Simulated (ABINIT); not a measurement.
Runs of ABINIT 10.8.3 (patched build) on YSb. The structure is cubic, space group Fm-3m (No. 225). The conventional cell has a = 6.190 Å, b = 6.190 Å, c = 6.190 Å, α = 90.00°, β = 90.00°, γ = 90.00°. Around Sb (site symmetry m-3m) lie 6 Y at 3.10 Å. Around Y (site symmetry m-3m) lie 6 Sb at 3.10 Å. 

| task | level | spin | k mesh | cutoff (eV) | fine-grid cutoff | gap on the mesh (eV) | V0 of scaled cells (Å³/atom) | B0 (GPa) |
| --- | --- | --- | --- | --- | --- | --- | --- | --- |
| band structure | PW91 | SOC, no magnetisation | 8 × 8 × 8 | 408 | 816.342 eV | none | - | - |
| equation of state | rPW86PBE | off | 8 × 8 × 8 | 408 | 816.342 eV | - | 31.25 | 56 |
| equation of state | BP86+D2 | off | 8 × 8 × 8 | 408 | 816.342 eV | - | 28.38 | (a) |
| single point | r2SCAN | off | 10 × 10 × 10 | 490 | 979.61 eV | none | - | - |
| band structure | BLYP | SOC, no magnetisation | 8 × 8 × 8 | 408 | 816.342 eV | none | - | - |

Alike in all rows: potentials or basis JTH PAW PBE v2.0; cell as given; smearing fermi-dirac 0.05 eV.

Problem. Fill in the values left out.

Solution. (a) 59.

Caveats: the PAW data sets were made with another functional, which shifts forces and pressure a little; pressures at fixed basis lie under the slope of the energies (some runs).

A k mesh can miss the band edges, and rows without SOC leave out spin-orbit coupling on Sb, Y.

A gap of «none» marks a metal or a gap under the smearing width.

Runs at the PBE level aren't shown here.

Wall-clock times with 2 atoms in the input: r2SCAN single point, 1.7 min; BP86+D2 equation of state, 1.8 min; rPW86PBE equation of state, 2.1 min; PW91 band structure with spin-orbit coupling, 4.8 min; BLYP band structure with spin-orbit coupling, 5.4 min. They ran on one thread of Arm Neoverse V2. Launch command: `abinit run.abi > log 2>&1`. This isn't a like-for-like benchmark. The hosts were shared with other jobs, which can slow a run.
